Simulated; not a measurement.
# ZrS at 8 GPa (stress–strain coefficients): relaxed-ion elastic tensor

Level of theory: DFT PBEsol, scalar-relativistic, plane waves, PAW. Cutoff 420 eV, 14×14×14 k-points (Γ-centred), Fermi-Dirac smearing of 0.15 eV. No spin polarisation.

The cell, relaxed at 8 GPa:
```
CELL_PARAMETERS angstrom
0.00000 2.54280 2.54280
2.54280 0.00000 2.54280
2.54280 2.54280 0.00000
ATOMIC_POSITIONS crystal
Zr 0.00000 0.00000 0.00000
S 0.50000 0.50000 0.50000
```

In a metal, frequencies and elastic constants depend on the k mesh and the smearing, soft modes and shear constants most. Other phases may be more stable at this pressure. A semilocal functional can close a gap that the real compound has.

**Question.** Give the relaxed-ion elastic constants (GPa, Voigt order xx yy zz yz xz xy, on the axes of the cell above).

**Answer.**
```
435.7  54.1  54.1   0.0   0.0   0.0
 54.1 435.7  54.1   0.0   0.0   0.0
 54.1  54.1 435.7   0.0   0.0   0.0
  0.0   0.0   0.0  26.9   0.0   0.0
  0.0   0.0   0.0   0.0  26.9   0.0
  0.0   0.0   0.0   0.0   0.0  26.9
```

**Question.** Is the crystal stable against homogeneous strain?

**Answer.** Yes: the least eigenvalue of the tensor is 26.9 GPa.

**Question.** And the moduli of a polycrystal (Hill averages)?

**Answer.** B = 181 GPa, G = 67 GPa, E = 178 GPa, ν = 0.34.

Cost: 1 run of about 1.2 core-minutes, on Arm Neoverse V1 (shared hosts).